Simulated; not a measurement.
# AlPt: a frozen normal mode

This session takes AlPt and sets out to trace the energy along mode 10.

Method: DFT PBEsol, scalar-relativistic, plane waves, PAW.

2 further runs of the same task are left out: 2 set aside as unsound or not needed.

### Step 1. Starting point

The structure is cubic, space group P2_13 (No. 198). Conventional cell: a = 4.869 Å, b = 4.869 Å, c = 4.869 Å, α = 90.00°, β = 90.00°, γ = 90.00°. Al (site symmetry 3) has 7 Pt at 2.60 to 2.61 Å as nearest neighbours. Pt (site symmetry 3) has 7 Al at 2.60 to 2.61 Å as nearest neighbours.

Coordinates:

```
CELL_PARAMETERS angstrom
4.86850 0.00000 0.00000
0.00000 4.86850 0.00000
0.00000 0.00000 4.86850
ATOMIC_POSITIONS crystal
Al 0.84417 0.84417 0.84417
Al 0.65583 0.15583 0.34417
Al 0.34417 0.65583 0.15583
Al 0.15583 0.34417 0.65583
Pt 0.15398 0.15398 0.15398
Pt 0.34602 0.84602 0.65398
Pt 0.65398 0.34602 0.84602
Pt 0.84602 0.65398 0.34602
```

It goes back to an entry of the Materials Project, which need not be the stable form.

This cell was relaxed beforehand with the same method: volume 14.42 Å³/atom, gap on the mesh none (metal).

### Step 2. The reference cell

Reference values: F = -51641.8619 eV; pressure 0.02 GPa; largest force 0.003 eV/Å; gap on the mesh none (metal). It was computed beforehand with the settings of the runs below.

### Step 3. The scan: a frozen normal mode

Mode 10 of the phonon run on this cell, counted from the lowest, is frozen in: each atom moves by x times its row below, so x is the largest displacement.

```
atom      ux      uy      uz
 Al1  -0.174  -0.461  -0.053
 Al2   0.120   0.453  -0.028
 Al3   0.173  -0.458  -0.045
 Al4  -0.121   0.456  -0.036
 Pt5  -0.114  -0.993  -0.007
 Pt6   0.000   0.993   0.018
 Pt7   0.114  -0.992   0.011
 Pt8   0.000   0.994   0.000
```

### Step 4. At x = -0.120 Å

Contents of input.yaml:

```yaml
crystal:
  lattice:
    - [4.8685043982, 0.0, 0.0]
    - [0.0, 4.8685043982, 0.0]
    - [0.0, 0.0, 4.8685043982]
  atoms:
    - { symbol: Al, position: [0.848452863, 0.8555238533, 0.8454716655] }
    - { symbol: Al, position: [0.6528600941, 0.1446547199, 0.3448541281] }
    - { symbol: Al, position: [0.3399082732, 0.6671157939, 0.1569275096] }
    - { symbol: Al, position: [0.1588140905, 0.332933612, 0.6567113323] }
    - { symbol: Pt, position: [0.1567983608, 0.1784691655, 0.1541448554] }
    - { symbol: Pt, position: [0.3460147454, 0.8215401743, 0.6535465996] }
    - { symbol: Pt, position: [0.6511648207, 0.3704784361, 0.845743019] }
    - { symbol: Pt, position: [0.846017188, 0.629480693, 0.346017188] }
basis:
  ecutwfc: 420
kpoints:
  mp_grid: { grid: [8, 8, 8] }
hamiltonian:
  xc: pbesol
scf:
  occupations: { method: gaussian, width: 0.15 }
output:
  forces: true
  stress: true
  eigenvalues: true
```

Started as:

```bash
dft run input.yaml --threads 2 --pin off --max-ram 5120MiB --backend cpu --events-out ev --progress --plain --runs-dir out
```

The log of the run (excerpt; [...] marks lines left out):

```text
Warning: RAYON_NUM_THREADS=2 ignored (pool sized by the plan → 2); use --threads N
[...]
Pseudopotentials: kind: paw
Pseudopotential: Al, paw, valence charge 3, recommended cutoff 420 eV (normal), Al.paw
Pseudopotential: Pt, paw, valence charge 18, recommended cutoff 420 eV (normal), Pt.paw
Functional definition: PBEsol
[...]
Crystal: 8 atoms, lattice volume = 115.395 Å³
Basis set: ecut = 420 eV, 2301 PW (Γ), exchange–correlation on 72×72×72 points (8 copies of the dense FFT grid, shifted against one another)
Bands: 51, of which v1, the nominal top of the filled ones, is band 42 counted from 1 (41 counted from 0)
Symmetry: 1 space group operations
Space group: P1 (ITA 1), of the structure as read, at distance tolerance 4.9e-5 Å
k-points: 260 of 512 (time reversal used)
[...]
SCF iter   1: F=—  HF=-51641.555447 eV  |F-HF|=—  |Δ(HF+E_count)|=         —  Δρ=4.44e-3  dr2=1.14e-2  ethr=1.77e-3  ⟨swp⟩=7.6  Hψ=54211  notcnv=0  defer=31
[...]
SCF iter   7: F=-51641.554353 eV  HF=-51641.554353 eV  |F-HF|=5.65e-8  |Δ(HF+E_count)|=   2.76e-8  Δρ=6.66e-6  dr2=7.16e-8  ethr=1.19e-10  ⟨swp⟩=8.7  Hψ=51678  notcnv=0
[...]
SCF converged after 7 iterations
Free energy (F): -51641.554353 eV
[...]
E sigma→0 (E₀):  -51641.547089 eV
Entropy (-TS):   -0.014527 eV (-1.816 meV/atom)
Fermi energy:    16.846190 eV
[...]
--- Forces (eV/Å), atoms counted from 1 ---
  atom   1  Al    -0.02238671    -0.08728435     0.00073933
  atom   2  Al     0.01053962     0.06595485     0.00626102
  atom   3  Al     0.02944026    -0.03329113    -0.02167848
  atom   4  Al    -0.02670788     0.05115512    -0.01557179
  atom   5  Pt    -0.03275262    -1.24937433    -0.07929545
  atom   6  Pt    -0.11154394     1.27804552    -0.06390157
  atom   7  Pt     0.26446879    -1.27184886     0.09695799
  atom   8  Pt    -0.11106363     1.24664110     0.07646556
[...]
--- Stress (GPa, compression-positive) ---
        0.826866       1.504463       0.113148
        1.504463       1.702256      -0.016253
        0.113148      -0.016253       1.852667
  P = ⅓ Tr σ = 1.4606 GPa (14.606 kbar)
--- Band table (eV; the first three rows and the last of 260) ---
[...]
```

Run time: 2 min. Hardware: 2 threads of Arm Neoverse N1, shared host; peak memory 1.1 GiB.

### Step 5. x = 0.090 Å

Contents of input.yaml:

```yaml
crystal:
  lattice:
    - [4.8685043982, 0.0, 0.0]
    - [0.0, 4.8685043982, 0.0]
    - [0.0, 0.0, 4.8685043982]
  atoms:
    - { symbol: Al, position: [0.8409608941, 0.8356576513, 0.8431967922] }
    - { symbol: Al, position: [0.6580543881, 0.1642084188, 0.3436599453] }
    - { symbol: Al, position: [0.3473693364, 0.6473626133, 0.1550038265] }
    - { symbol: Al, position: [0.1535888908, 0.3526003323, 0.6551659594] }
    - { symbol: Pt, position: [0.1518711504, 0.1356180469, 0.1538612794] }
    - { symbol: Pt, position: [0.3460190199, 0.8643749483, 0.6543099713] }
    - { symbol: Pt, position: [0.6560963055, 0.3276712519, 0.8462228147] }
    - { symbol: Pt, position: [0.846017188, 0.6723594013, 0.346017188] }
basis:
  ecutwfc: 420
kpoints:
  mp_grid: { grid: [8, 8, 8] }
hamiltonian:
  xc: pbesol
scf:
  occupations: { method: gaussian, width: 0.15 }
output:
  forces: true
  stress: true
  eigenvalues: true
```

Started as:

```bash
dft run input.yaml --threads 2 --pin off --max-ram 5120MiB --backend cpu --events-out ev --progress --plain --runs-dir out
```

The log of the run (excerpt; [...] marks lines left out):

```text
Warning: RAYON_NUM_THREADS=2 ignored (pool sized by the plan → 2); use --threads N
[...]
[... 4 set-up lines as earlier in the session ...]
[...]
Crystal: 8 atoms, lattice volume = 115.395 Å³
Basis set: ecut = 420 eV, 2301 PW (Γ), exchange–correlation on 72×72×72 points (8 copies of the dense FFT grid, shifted against one another)
Bands: 51, of which v1, the nominal top of the filled ones, is band 42 counted from 1 (41 counted from 0)
[... 2 set-up lines as earlier in the session ...]
k-points: 260 of 512 (time reversal used)
[...]
SCF converged after 7 iterations
Free energy (F): -51641.689577 eV
[...]
E sigma→0 (E₀):  -51641.682022 eV
Entropy (-TS):   -0.015110 eV (-1.889 meV/atom)
Fermi energy:    16.824415 eV
[...]
--- Forces (eV/Å), atoms counted from 1 ---
  atom   1  Al     0.02265912     0.03670788     0.01291715
  atom   2  Al    -0.01887678    -0.04673357     0.01094494
  atom   3  Al    -0.01853260     0.06529803    -0.00155441
  atom   4  Al     0.00987758    -0.05453556    -0.00054352
  atom   5  Pt     0.17368133     0.94398912    -0.03496024
  atom   6  Pt    -0.06119775    -0.92794812    -0.06069601
  atom   7  Pt    -0.04550797     0.92835184     0.02982511
  atom   8  Pt    -0.06210627    -0.94513137     0.04409304
[...]
--- Stress (GPa, compression-positive) ---
        0.464956      -1.223968      -0.085592
       -1.223968       0.955776      -0.026656
       -0.085592      -0.026656       1.061232
  P = ⅓ Tr σ = 0.8273 GPa (8.273 kbar)
--- Band table (eV; the first three rows and the last of 260) ---
[...]
```

It took 2 min on 2 threads of Arm Neoverse N1, shared host; peak memory 1.1 GiB.

### Step 6. At x = -0.060 Å

Contents of input.yaml:

```yaml
crystal:
  lattice:
    - [4.8685043982, 0.0, 0.0]
    - [0.0, 4.8685043982, 0.0]
    - [0.0, 0.0, 4.8685043982]
  atoms:
    - { symbol: Al, position: [0.8463123004, 0.8498477956, 0.8448217017] }
    - { symbol: Al, position: [0.6543441781, 0.150241491, 0.344512933] }
    - { symbol: Al, position: [0.3420400055, 0.661472028, 0.1563778858] }
    - { symbol: Al, position: [0.1573211763, 0.338552675, 0.6562697972] }
    - { symbol: Pt, position: [0.1553905864, 0.1662259887, 0.1540638337] }
    - { symbol: Pt, position: [0.3460159667, 0.8337786812, 0.6537647058] }
    - { symbol: Pt, position: [0.6525738163, 0.358247812, 0.8458801035] }
    - { symbol: Pt, position: [0.846017188, 0.6417317525, 0.346017188] }
basis:
  ecutwfc: 420
kpoints:
  mp_grid: { grid: [8, 8, 8] }
hamiltonian:
  xc: pbesol
scf:
  occupations: { method: gaussian, width: 0.15 }
output:
  forces: true
  stress: true
  eigenvalues: true
```

Started as:

```bash
dft run input.yaml --threads 2 --pin off --max-ram 5120MiB --backend cpu --events-out ev --progress --plain --runs-dir out
```

The log of the run (excerpt; [...] marks lines left out):

```text
Warning: RAYON_NUM_THREADS=2 ignored (pool sized by the plan → 2); use --threads N
[...]
[... 4 set-up lines as earlier in the session ...]
[...]
Crystal: 8 atoms, lattice volume = 115.395 Å³
Basis set: ecut = 420 eV, 2301 PW (Γ), exchange–correlation on 72×72×72 points (8 copies of the dense FFT grid, shifted against one another)
Bands: 51, of which v1, the nominal top of the filled ones, is band 42 counted from 1 (41 counted from 0)
[... 2 set-up lines as earlier in the session ...]
k-points: 260 of 512 (time reversal used)
[...]
SCF converged after 7 iterations
Free energy (F): -51641.785565 eV
[...]
E sigma→0 (E₀):  -51641.777594 eV
Entropy (-TS):   -0.015942 eV (-1.993 meV/atom)
Fermi energy:    16.806711 eV
[...]
--- Forces (eV/Å), atoms counted from 1 ---
  atom   1  Al    -0.01324179    -0.04336123    -0.00161461
  atom   2  Al     0.00779447     0.03773438     0.00081348
  atom   3  Al     0.01536504    -0.03097650    -0.00762256
  atom   4  Al    -0.01227113     0.03537273    -0.00572252
  atom   5  Pt    -0.04252725    -0.61487774    -0.01983758
  atom   6  Pt    -0.02785024     0.62150306    -0.00781013
  atom   7  Pt     0.10048770    -0.62292657     0.02464008
  atom   8  Pt    -0.02776337     0.61752968     0.01712687
[...]
--- Stress (GPa, compression-positive) ---
        0.214168       0.862329       0.052461
        0.862329       0.431414       0.001207
        0.052461       0.001207       0.486242
  P = ⅓ Tr σ = 0.3773 GPa (3.773 kbar)
--- Band table (eV; the first three rows and the last of 260) ---
[...]
```

Wall time 2 min (2 threads of Arm Neoverse N1, shared host); peak memory 1.1 GiB.

### Step 7. At x = 0.030 Å

Contents of input.yaml:

```yaml
crystal:
  lattice:
    - [4.8685043982, 0.0, 0.0]
    - [0.0, 4.8685043982, 0.0]
    - [0.0, 0.0, 4.8685043982]
  atoms:
    - { symbol: Al, position: [0.8431014566, 0.841333709, 0.843846756] }
    - { symbol: Al, position: [0.6565703041, 0.1586216477, 0.3440011404] }
    - { symbol: Al, position: [0.3452376041, 0.6530063792, 0.1555534502] }
    - { symbol: Al, position: [0.155081805, 0.3469812694, 0.6556074945] }
    - { symbol: Pt, position: [0.1532789248, 0.1478612236, 0.1539423011] }
    - { symbol: Pt, position: [0.3460177986, 0.8521364414, 0.6540918651] }
    - { symbol: Pt, position: [0.6546873098, 0.339901876, 0.8460857302] }
    - { symbol: Pt, position: [0.846017188, 0.6601083418, 0.346017188] }
basis:
  ecutwfc: 420
kpoints:
  mp_grid: { grid: [8, 8, 8] }
hamiltonian:
  xc: pbesol
scf:
  occupations: { method: gaussian, width: 0.15 }
output:
  forces: true
  stress: true
  eigenvalues: true
```

Started as:

```bash
dft run input.yaml --threads 2 --pin off --max-ram 5120MiB --backend cpu --events-out ev --progress --plain --runs-dir out
```

The log of the run (excerpt; [...] marks lines left out):

```text
Warning: RAYON_NUM_THREADS=2 ignored (pool sized by the plan → 2); use --threads N
[...]
[... 4 set-up lines as earlier in the session ...]
[...]
Crystal: 8 atoms, lattice volume = 115.395 Å³
Basis set: ecut = 420 eV, 2301 PW (Γ), exchange–correlation on 72×72×72 points (8 copies of the dense FFT grid, shifted against one another)
Bands: 51, of which v1, the nominal top of the filled ones, is band 42 counted from 1 (41 counted from 0)
[... 2 set-up lines as earlier in the session ...]
k-points: 260 of 512 (time reversal used)
[...]
SCF converged after 7 iterations
Free energy (F): -51641.842883 eV
[...]
E sigma→0 (E₀):  -51641.834538 eV
Entropy (-TS):   -0.016690 eV (-2.086 meV/atom)
Fermi energy:    16.795205 eV
[...]
--- Forces (eV/Å), atoms counted from 1 ---
  atom   1  Al     0.00791977     0.01827398     0.00329929
  atom   2  Al    -0.00591621    -0.01919456     0.00232675
  atom   3  Al    -0.00675784     0.02056985     0.00069241
  atom   4  Al     0.00425413    -0.01932533     0.00059791
  atom   5  Pt     0.04404350     0.31061089    -0.00055205
  atom   6  Pt    -0.00825341    -0.30881807    -0.00858236
  atom   7  Pt    -0.02693619     0.30520928    -0.00070993
  atom   8  Pt    -0.00835927    -0.30732829     0.00294899
[...]
--- Stress (GPa, compression-positive) ---
        0.066872      -0.445534      -0.026341
       -0.445534       0.121000      -0.005542
       -0.026341      -0.005542       0.136159
  P = ⅓ Tr σ = 0.1080 GPa (1.080 kbar)
--- Band table (eV; the first three rows and the last of 260) ---
[...]
```

Wall time 2 min (2 threads of Arm Neoverse N1, shared host); peak memory 1.1 GiB.

### Step 8. x = 0.120 Å

Contents of input.yaml:

```yaml
crystal:
  lattice:
    - [4.8685043982, 0.0, 0.0]
    - [0.0, 4.8685043982, 0.0]
    - [0.0, 0.0, 4.8685043982]
  atoms:
    - { symbol: Al, position: [0.8398906128, 0.8328196225, 0.8428718103] }
    - { symbol: Al, position: [0.6587964301, 0.1670018043, 0.3434893477] }
    - { symbol: Al, position: [0.3484352026, 0.6445407303, 0.1547290146] }
    - { symbol: Al, position: [0.1528424337, 0.3554098638, 0.6549451919] }
    - { symbol: Pt, position: [0.1511672632, 0.1294964585, 0.1538207686] }
    - { symbol: Pt, position: [0.3460196306, 0.8704942017, 0.6544190244] }
    - { symbol: Pt, position: [0.6568008033, 0.3215559399, 0.846291357] }
    - { symbol: Pt, position: [0.846017188, 0.678484931, 0.346017188] }
basis:
  ecutwfc: 420
kpoints:
  mp_grid: { grid: [8, 8, 8] }
hamiltonian:
  xc: pbesol
scf:
  occupations: { method: gaussian, width: 0.15 }
output:
  forces: true
  stress: true
  eigenvalues: true
```

Started as:

```bash
dft run input.yaml --threads 2 --pin off --max-ram 5120MiB --backend cpu --events-out ev --progress --plain --runs-dir out
```

The log of the run (excerpt; [...] marks lines left out):

```text
[...]
SCF converged after 7 iterations
Free energy (F): -51641.554334 eV
[...]
E sigma→0 (E₀):  -51641.547069 eV
Entropy (-TS):   -0.014530 eV (-1.816 meV/atom)
Fermi energy:    16.846190 eV
[...]
--- Forces (eV/Å), atoms counted from 1 ---
  atom   1  Al     0.02950287     0.03316866     0.01947988
  atom   2  Al    -0.02630678    -0.05128932     0.01767906
  atom   3  Al    -0.02229799     0.08615166    -0.00448117
  atom   4  Al     0.01030644    -0.06711314    -0.00259282
  atom   5  Pt     0.26546497     1.27399627    -0.06951353
  atom   6  Pt    -0.11056511    -1.24460770    -0.10378843
  atom   7  Pt    -0.03386927     1.24858584     0.06030739
  atom   8  Pt    -0.11223739    -1.27889405     0.08293294
[...]
--- Stress (GPa, compression-positive) ---
        0.826972      -1.504924      -0.121399
       -1.504923       1.702316      -0.043996
       -0.121399      -0.043996       1.852757
  P = ⅓ Tr σ = 1.4607 GPa (14.607 kbar)
--- Band table (eV; the first three rows and the last of 260) ---
[...]
```

It took 2 min on 2 threads of Arm Neoverse N1, shared host; peak memory 1.1 GiB.

### Step 9. Changed: occupations.method cold, occupations.width 0.05, n_extra_bands 16

Changes to input.yaml since step 8:

```diff
@@ -21,6 +21,7 @@
 scf:
-  occupations: { method: gaussian, width: 0.15 }
+  occupations: { method: cold, width: 0.05 }
+  n_extra_bands: 16
 output:
   forces: true
+  eigenvalues: true
   stress: true
-  eigenvalues: true
```

Started as:

```bash
dft run input.yaml --threads 2 --pin off --max-ram 5120MiB --backend cpu --events-out ev --progress --plain --runs-dir out
```

The log of the run (excerpt; [...] marks lines left out):

```text
Warning: RAYON_NUM_THREADS=2 ignored (pool sized by the plan → 2); use --threads N
scf.n_extra_bands = 16 over 42 filled bands (N_el = 84.0): the run solves 58 bands
[...]
[... 4 set-up lines as earlier in the session ...]
[...]
Crystal: 8 atoms, lattice volume = 115.395 Å³
Basis set: ecut = 420 eV, 2301 PW (Γ), exchange–correlation on 72×72×72 points (8 copies of the dense FFT grid, shifted against one another)
Bands: 58, of which v1, the nominal top of the filled ones, is band 42 counted from 1 (41 counted from 0)
[... 2 set-up lines as earlier in the session ...]
k-points: 260 of 512 (time reversal used)
[...]
Fermi energy:    16.815919 eV
Step filling:    the computed levels leave a gap of 0.0061 eV = 0.1 smearing widths at the electron count; against every level under it full and every level over it empty, smearing changes F+E_penalty+E_count by +0.260 meV and its σ→0 estimate by +0.045 meV
[...]
--- Forces (eV/Å), atoms counted from 1 ---
  atom   1  Al     0.03033220     0.03040112     0.01871796
  atom   2  Al    -0.02621731    -0.04869709     0.01699070
  atom   3  Al    -0.02307596     0.08662605    -0.00580308
  atom   4  Al     0.01065734    -0.06756454    -0.00394048
  atom   5  Pt     0.26540116     1.26898853    -0.07181364
  atom   6  Pt    -0.10738079    -1.24017133    -0.10529869
  atom   7  Pt    -0.03679786     1.24903428     0.06379142
  atom   8  Pt    -0.11292045    -1.27861603     0.08736893
[...]
--- Stress (GPa, compression-positive) ---
        0.790096      -1.516035      -0.121753
       -1.516035       1.645641      -0.040228
       -0.121753      -0.040228       1.840888
  P = ⅓ Tr σ = 1.4255 GPa (14.255 kbar)
--- Band table (eV; the first three rows and the last of 260) ---
[...]
```

Wall time 2.6 min (2 threads of Arm Neoverse N1, shared host); peak memory 1.3 GiB.

| run | ending | energy change | pressure (GPa) | gap (eV) | force (eV/Å) | cycles | time |
| --- | --- | --- | --- | --- | --- | --- | --- |
| step 8 | converged | 0 | 1.5 | 0.00 | 1.30 | 7 | 2 min |
| variant | converged | -0.1 meV/atom (σ→0) | 1.4 | 0.00 | 1.30 | 8 | 2.6 min |

Changing the smearing and band count hardly moves the energy: -0.1 meV/atom. Cost: 8 SCF cycles against 7.

### Step 10. x = -0.090 Å

Contents of input.yaml:

```yaml
crystal:
  lattice:
    - [4.8685043982, 0.0, 0.0]
    - [0.0, 4.8685043982, 0.0]
    - [0.0, 0.0, 4.8685043982]
  atoms:
    - { symbol: Al, position: [0.8473825817, 0.8526858245, 0.8451466836] }
    - { symbol: Al, position: [0.6536021361, 0.1474481054, 0.3446835305] }
    - { symbol: Al, position: [0.3409741394, 0.6642939109, 0.1566526977] }
    - { symbol: Al, position: [0.1580676334, 0.3357431435, 0.6564905648] }
    - { symbol: Pt, position: [0.1560944736, 0.1723475771, 0.1541043446] }
    - { symbol: Pt, position: [0.3460153561, 0.8276594277, 0.6536556527] }
    - { symbol: Pt, position: [0.6518693185, 0.3643631241, 0.8458115613] }
    - { symbol: Pt, position: [0.846017188, 0.6356062227, 0.346017188] }
basis:
  ecutwfc: 420
kpoints:
  mp_grid: { grid: [8, 8, 8] }
hamiltonian:
  xc: pbesol
scf:
  occupations: { method: gaussian, width: 0.15 }
output:
  forces: true
  stress: true
  eigenvalues: true
```

Started as:

```bash
dft run input.yaml --threads 2 --pin off --max-ram 5120MiB --backend cpu --events-out ev --progress --plain --runs-dir out
```

The log of the run (excerpt; [...] marks lines left out):

```text
[...]
SCF converged after 7 iterations
Free energy (F): -51641.689585 eV
[...]
E sigma→0 (E₀):  -51641.682031 eV
Entropy (-TS):   -0.015108 eV (-1.888 meV/atom)
Fermi energy:    16.824416 eV
[...]
--- Forces (eV/Å), atoms counted from 1 ---
  atom   1  Al    -0.01859605    -0.06602240    -0.00090438
  atom   2  Al     0.00999865     0.05379639     0.00296045
  atom   3  Al     0.02257351    -0.03671677    -0.01381499
  atom   4  Al    -0.01915420     0.04671710    -0.01009662
  atom   5  Pt    -0.04484010    -0.92898317    -0.04448553
  atom   6  Pt    -0.06168394     0.94446334    -0.02940272
  atom   7  Pt     0.17314893    -0.94256533     0.05430895
  atom   8  Pt    -0.06145402     0.92930862     0.04140903
[...]
--- Stress (GPa, compression-positive) ---
        0.464913       1.223712       0.081097
        1.223712       0.955745      -0.004528
        0.081097      -0.004528       1.061190
  P = ⅓ Tr σ = 0.8273 GPa (8.273 kbar)
--- Band table (eV; the first three rows and the last of 260) ---
[...]
```

It took 2 min on 2 threads of Arm Neoverse N1, shared host; peak memory 1.1 GiB.

### Step 11. All points together

All points in order; energies are free energies above the reference cell:

```
 x (Å)  ΔE (meV/cell)  force along the mode (eV/Å)  pressure (GPa)
-0.120          307.6                        5.170             1.5
-0.090          172.4                        3.850             0.8
-0.060           76.4                        2.552             0.4
 0.000            0.0                        0.000             0.0
 0.030           19.1                       -1.271             0.1
 0.090          172.4                       -3.850             0.8
 0.120          307.6                       -5.170             1.5
```

### Step 12. Summary of results

| quantity | value |
| --- | --- |
| harmonic wavenumber of the mode | 120 cm⁻¹ |
| the same from the force at an amplitude of 0.030 Å | 120 cm⁻¹ |
| step 9, run with occupations.method cold, occupations.width 0.05, n_extra_bands 16 (against step 8) | -0.1 meV/atom |

**Reading.** The force at the smallest amplitude gives 120 cm⁻¹ against 120 cm⁻¹ from the phonon run, so the curve is close to a parabola there. No sampled point lies below the undisturbed cell. The runs treat Pt without spin-orbit coupling.
